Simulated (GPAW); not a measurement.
# MgSe (Fm-3m) in GPAW: further runs, part 2 of 2

GPAW 26.7.0.

## Step 5: Relaxation of cell and atoms, PBEsol, target pressure 10 GPa, at which the enthalpy is minimised

The input, run.py:

```python
from ase.filters import FrechetCellFilter
from ase.io import read, write
from ase.optimize import BFGS
from ase.units import GPa
from gpaw import GPAW, PW, setup_paths

setup_paths.insert(0, '.')

atoms = read('MgSe.xyz')

calc = GPAW(mode=PW(800),
            xc='PBEsol',
            kpts={'size': (8, 8, 8), 'gamma': True},
            occupations={'name': 'fermi-dirac', 'width': 0.05},
            nbands=16,
            convergence={'density': 1e-05, 'forces': 0.0001},
            maxiter=150,
            txt='gpaw.txt')
atoms.calc = calc
opt = BFGS(FrechetCellFilter(atoms, scalar_pressure=10 * GPa), trajectory='relax.traj', logfile='-')
done = opt.run(fmax=0.02, steps=60)
calc.write('gs.gpw')
write('result.traj', atoms)
print('Converged:', done)
print('Cell:', atoms.cell.cellpar().round(4))
print('Volume:', round(atoms.get_volume(), 4))
print(atoms.get_scaled_positions().round(5))
```

The input, MgSe.xyz:

```xyz
2
Lattice="0.0000000000 2.7255000000 2.7255000000 2.7255000000 0.0000000000 2.7255000000 2.7255000000 2.7255000000 0.0000000000" Properties=species:S:1:pos:R:3 pbc="T T T"
Se     2.7255000000      2.7255000000      2.7255000000
Mg     0.0000000000      0.0000000000      0.0000000000
```

Potentials or basis: PAW data sets generated in the run's folder for this functional, pw.

Started as:

```console
$ gpaw-setup -f PBEsol Mg Se
$ OMP_NUM_THREADS=1 python run.py
```

gpaw.txt:

```text
__  _  _
 | _ |_)|_||  |
 |__||  | ||/\| - 26.7.0

Input parameters:
  mode=PW(ecut=800.0),
  convergence={'density': 1e-05, 'forces': 0.0001},
  kpts=MonkhorstPack(size=(8, 8, 8), gamma=True),
  maxiter=150,
  nbands=16,
  occupations=Occupations(name='fermi-dirac', width=0.05),
  xc=XC(name='PBEsol')

Diagonalizing LCAO Hamiltonian
Converting LCAO to pw mode

                Se

       Mg

Atoms  # Å, Bohr magnetons
|   | symbol |        x |        y |        z |    initial magnetic moments |
|---|--------|----------|----------|----------|-----------------------------|
| 0 |     Se | 2.725500 | 2.725500 | 2.725500 | ( 0.0000,  0.0000,  0.0000) |
| 1 |     Mg | 0.000000 | 0.000000 | 0.000000 | ( 0.0000,  0.0000,  0.0000) |

Unit cell  # Å
| periodic |        x |        y |        z |  lengths |    angles |
|----------|----------|----------|----------|----------|-----------|
|      yes | 0.000000 | 2.725500 | 2.725500 | 3.854439 | 60.000000 |
|      yes | 2.725500 | 0.000000 | 2.725500 | 3.854439 | 60.000000 |
|      yes | 2.725500 | 2.725500 | 0.000000 | 3.854439 | 60.000000 |

Number of symmetries: 48
Symmetry operations  # r_c * U_cc + t_c -> r_c
|    | kind |            matrix            |
|----|------|------------------------------|
|  0 |  σ   |  1, 0, 0,  1, 0,-1,  1,-1, 0 |
|  1 |  C2  |  1, 0, 0,  1,-1, 0,  1, 0,-1 |
|  2 |  E   |  1, 0, 0,  0, 1, 0,  0, 0, 1 |
|  3 |  σ   |  1, 0, 0,  0, 0, 1,  0, 1, 0 |
|  4 |  C4  |  1, 0,-1,  1, 0, 0,  1,-1, 0 |
|  5 |  S6  |  1, 0,-1,  1,-1, 0,  1, 0, 0 |
|  6 |  σ   |  1, 0,-1,  0, 1,-1,  0, 0,-1 |
|  7 |  C3  |  1, 0,-1,  0, 0,-1,  0, 1,-1 |
|  8 |  S6  |  1,-1, 0,  1, 0, 0,  1, 0,-1 |
|  9 |  C4  |  1,-1, 0,  1, 0,-1,  1, 0, 0 |
| 10 |  C3  |  1,-1, 0,  0,-1, 1,  0,-1, 0 |
| 11 |  σ   |  1,-1, 0,  0,-1, 0,  0,-1, 1 |
| 12 |  σ   |  0, 1, 0,  1, 0, 0,  0, 0, 1 |
| 13 |  C4  |  0, 1, 0,  0, 1,-1, -1, 1, 0 |
[... 226 lines left out ...]
Stress tensor  # eV/Ang^3
|         x |         y |         z |
|-----------|-----------|-----------|
| -0.000008 | -0.000000 |  0.000000 |
| -0.000000 | -0.000008 |  0.000000 |
|  0.000000 |  0.000000 | -0.000008 |

Forces  # eV/Ang
|       x |       y |       z |
|---------|---------|---------|
| 0.00000 | 0.00000 | 0.00000 |  # Se   0
| 0.00000 | 0.00000 | 0.00000 |  # Mg   1

Interpolating wave functions to new cell

               Se

       Mg

Atoms  # Å, Bohr magnetons
|   | symbol |        x |        y |        z |    initial magnetic moments |
|---|--------|----------|----------|----------|-----------------------------|
| 0 |     Se | 2.701013 | 2.701013 | 2.701013 | ( 0.0000,  0.0000,  0.0000) |
| 1 |     Mg | 0.000000 | 0.000000 | 0.000000 | ( 0.0000,  0.0000,  0.0000) |

Unit cell  # Å
| periodic |        x |        y |         z |  lengths |    angles |
|----------|----------|----------|-----------|----------|-----------|
|      yes | 0.000000 | 2.701013 |  2.701013 | 3.819809 | 60.000000 |
|      yes | 2.701013 | 0.000000 |  2.701013 | 3.819809 | 60.000000 |
|      yes | 2.701013 | 2.701013 | -0.000000 | 3.819809 | 60.000000 |

Number of symmetries: 48
Symmetry operations  # r_c * U_cc + t_c -> r_c
|    | kind |            matrix            |
|----|------|------------------------------|
|  0 |  σ   |  1, 0, 0,  1, 0,-1,  1,-1, 0 |
|  1 |  C2  |  1, 0, 0,  1,-1, 0,  1, 0,-1 |
|  2 |  E   |  1, 0, 0,  0, 1, 0,  0, 0, 1 |
|  3 |  σ   |  1, 0, 0,  0, 0, 1,  0, 1, 0 |
|  4 |  C4  |  1, 0,-1,  1, 0, 0,  1,-1, 0 |
|  5 |  S6  |  1, 0,-1,  1,-1, 0,  1, 0, 0 |
|  6 |  σ   |  1, 0,-1,  0, 1,-1,  0, 0,-1 |
|  7 |  C3  |  1, 0,-1,  0, 0,-1,  0, 1,-1 |
|  8 |  S6  |  1,-1, 0,  1, 0, 0,  1, 0,-1 |
|  9 |  C4  |  1,-1, 0,  1, 0,-1,  1, 0, 0 |
| 10 |  C3  |  1,-1, 0,  0,-1, 1,  0,-1, 0 |
| 11 |  σ   |  1,-1, 0,  0,-1, 0,  0,-1, 1 |
| 12 |  σ   |  0, 1, 0,  1, 0, 0,  0, 0, 1 |
| 13 |  C4  |  0, 1, 0,  0, 1,-1, -1, 1, 0 |
[... 225 lines left out ...]
Stress tensor  # eV/Ang^3
|         x |         y |         z |
|-----------|-----------|-----------|
| -0.011651 |  0.000000 |  0.000000 |
|  0.000000 | -0.011651 |  0.000000 |
|  0.000000 |  0.000000 | -0.011651 |

Forces  # eV/Ang
|        x |        y |        z |
|----------|----------|----------|
| -0.00000 |  0.00000 |  0.00000 |  # Se   0
|  0.00000 | -0.00000 | -0.00000 |  # Mg   1

Interpolating wave functions to new cell

               Se

       Mg

Atoms  # Å, Bohr magnetons
|   | symbol |        x |         y |         z |    initial magnetic moments |
|---|--------|----------|-----------|-----------|-----------------------------|
| 0 |     Se | 2.609930 |  2.609930 |  2.609930 | ( 0.0000,  0.0000,  0.0000) |
| 1 |     Mg | 0.000000 | -0.000000 | -0.000000 | ( 0.0000,  0.0000,  0.0000) |

Unit cell  # Å
| periodic |        x |         y |         z |  lengths |    angles |
|----------|----------|-----------|-----------|----------|-----------|
|      yes | 0.000000 |  2.609930 |  2.609930 | 3.690999 | 60.000000 |
|      yes | 2.609930 | -0.000000 |  2.609930 | 3.690999 | 60.000000 |
|      yes | 2.609930 |  2.609930 | -0.000000 | 3.690999 | 60.000000 |

Number of symmetries: 48
Symmetry operations  # r_c * U_cc + t_c -> r_c
|    | kind |            matrix            |
|----|------|------------------------------|
|  0 |  σ   |  1, 0, 0,  1, 0,-1,  1,-1, 0 |
|  1 |  C2  |  1, 0, 0,  1,-1, 0,  1, 0,-1 |
|  2 |  E   |  1, 0, 0,  0, 1, 0,  0, 0, 1 |
|  3 |  σ   |  1, 0, 0,  0, 0, 1,  0, 1, 0 |
|  4 |  C4  |  1, 0,-1,  1, 0, 0,  1,-1, 0 |
|  5 |  S6  |  1, 0,-1,  1,-1, 0,  1, 0, 0 |
|  6 |  σ   |  1, 0,-1,  0, 1,-1,  0, 0,-1 |
|  7 |  C3  |  1, 0,-1,  0, 0,-1,  0, 1,-1 |
|  8 |  S6  |  1,-1, 0,  1, 0, 0,  1, 0,-1 |
|  9 |  C4  |  1,-1, 0,  1, 0,-1,  1, 0, 0 |
| 10 |  C3  |  1,-1, 0,  0,-1, 1,  0,-1, 0 |
| 11 |  σ   |  1,-1, 0,  0,-1, 0,  0,-1, 1 |
| 12 |  σ   |  0, 1, 0,  1, 0, 0,  0, 0, 1 |
| 13 |  C4  |  0, 1, 0,  0, 1,-1, -1, 1, 0 |
[... 226 lines left out ...]
Stress tensor  # eV/Ang^3
|         x |         y |         z |
|-----------|-----------|-----------|
| -0.069128 |  0.000000 | -0.000000 |
|  0.000000 | -0.069128 | -0.000000 |
| -0.000000 | -0.000000 | -0.069128 |

Forces  # eV/Ang
|        x |        y |       z |
|----------|----------|---------|
| -0.00000 |  0.00000 | 0.00000 |  # Se   0
| -0.00000 | -0.00000 | 0.00000 |  # Mg   1

Interpolating wave functions to new cell

               Se

       Mg

Atoms  # Å, Bohr magnetons
|   | symbol |        x |         y |         z |    initial magnetic moments |
|---|--------|----------|-----------|-----------|-----------------------------|
| 0 |     Se | 2.619490 |  2.619490 |  2.619490 | ( 0.0000,  0.0000,  0.0000) |
| 1 |     Mg | 0.000000 | -0.000000 | -0.000000 | ( 0.0000,  0.0000,  0.0000) |

Unit cell  # Å
| periodic |        x |         y |         z |  lengths |    angles |
|----------|----------|-----------|-----------|----------|-----------|
|      yes | 0.000000 |  2.619490 |  2.619490 | 3.704519 | 60.000000 |
|      yes | 2.619490 | -0.000000 |  2.619490 | 3.704519 | 60.000000 |
|      yes | 2.619490 |  2.619490 | -0.000000 | 3.704519 | 60.000000 |

Number of symmetries: 48
Symmetry operations  # r_c * U_cc + t_c -> r_c
|    | kind |            matrix            |
|----|------|------------------------------|
|  0 |  σ   |  1, 0, 0,  1, 0,-1,  1,-1, 0 |
|  1 |  C2  |  1, 0, 0,  1,-1, 0,  1, 0,-1 |
|  2 |  E   |  1, 0, 0,  0, 1, 0,  0, 0, 1 |
|  3 |  σ   |  1, 0, 0,  0, 0, 1,  0, 1, 0 |
|  4 |  C4  |  1, 0,-1,  1, 0, 0,  1,-1, 0 |
|  5 |  S6  |  1, 0,-1,  1,-1, 0,  1, 0, 0 |
|  6 |  σ   |  1, 0,-1,  0, 1,-1,  0, 0,-1 |
|  7 |  C3  |  1, 0,-1,  0, 0,-1,  0, 1,-1 |
|  8 |  S6  |  1,-1, 0,  1, 0, 0,  1, 0,-1 |
|  9 |  C4  |  1,-1, 0,  1, 0,-1,  1, 0, 0 |
| 10 |  C3  |  1,-1, 0,  0,-1, 1,  0,-1, 0 |
| 11 |  σ   |  1,-1, 0,  0,-1, 0,  0,-1, 1 |
| 12 |  σ   |  0, 1, 0,  1, 0, 0,  0, 0, 1 |
| 13 |  C4  |  0, 1, 0,  0, 1,-1, -1, 1, 0 |
[... 225 lines left out ...]
Stress tensor  # eV/Ang^3
|         x |         y |         z |
|-----------|-----------|-----------|
| -0.061880 |  0.000000 | -0.000000 |
|  0.000000 | -0.061880 | -0.000000 |
| -0.000000 | -0.000000 | -0.061880 |

Forces  # eV/Ang
|       x |        y |        z |
|---------|----------|----------|
| 0.00000 | -0.00000 |  0.00000 |  # Se   0
| 0.00000 |  0.00000 | -0.00000 |  # Mg   1

# Writing to gs.gpw (mode='')
```

What came out:

| Property | Result |
| --- | --- |
| Free energy | -8.0778 eV |
| Relaxed volume | 17.97 Å³/atom |
| Relaxed cell | a = 3.705 Å, b = 3.705 Å, c = 3.705 Å, α = 60.00°, β = 60.00°, γ = 60.00° |
| Space group after relaxing (to 0.05 Å) | Fm-3m (No. 225) |
| Energy change on relaxing (the enthalpy is what falls) | +63.6 meV/atom |
| Ionic steps | 4 |
| Pressure after relaxing | 9.9 GPa |
| Band gap on the k mesh | 1.96 eV, indirect (least direct gap 3.38 eV) |

The path:
```
step  energy change (eV)  largest force (eV/Å)  pressure (GPa)  volume (Å³)
   1              0.0000                0.0000            0.00        40.49
   2              0.0062                0.0000            1.87        39.41
   3              0.1529                0.0000           11.08        35.56
   4              0.1272                0.0000            9.91        35.95
```

Final structure:
```
Se Mg
1.0
     0.00000    2.61949    2.61949
     2.61949    0.00000    2.61949
     2.61949    2.61949    0.00000
Se Mg
1 1
Cartesian
  2.6195 2.6195 2.6195
  0.0000 0.0000 0.0000
```

Levels at points of the mesh, in eV from the valence-band top:
| k point | band 6 | band 7 | band 8 | band 9 | band 10 | band 11 |
| --- | --- | --- | --- | --- | --- | --- |
| (0.00, 0.00, 0.00) | 0.00 | 0.00 | 0.00 | 3.38 | 7.28 | 7.28 |
| (0.50, 0.50, 0.00) | -5.00 | -2.11 | -2.11 | 1.96 | 3.46 | 12.85 |
| (0.50, 0.50, 0.50) | -5.69 | -0.74 | -0.74 | 3.85 | 6.18 | 6.18 |

Caveat: the real-space grid changes only in steps as the cell moves. Expect the measured gap to be larger: semilocal functionals such as PBEsol lack the derivative discontinuity.

## Step 6: Summary

| cell | target pressure | gap on the mesh (eV) | pressure (GPa) |
| --- | --- | --- | --- |
| relaxed | - | 1.78 | 0.0 |
| relaxed to 2 GPa | 2 GPa | 1.82 | 2.1 |
| relaxed to 5 GPa | 5 GPa | 1.88 | 5.0 |
| relaxed to 10 GPa | 10 GPa | 1.96 | 9.9 |

Alike in all rows: task relaxation of cell and atoms; level PBEsol; potentials or basis PAW data sets generated in the run's folder for this functional, pw; no spin polarisation; k mesh 8 × 8 × 8; cutoff (eV) 800; smearing fermi-dirac 0.05 eV.

Caveats: the real-space grid changes only in steps as the cell moves; the relaxation stopped at its first step, so nothing moved (some runs).

Total energies depend on the potentials used, so only differences within one code and one set of settings carry meaning.
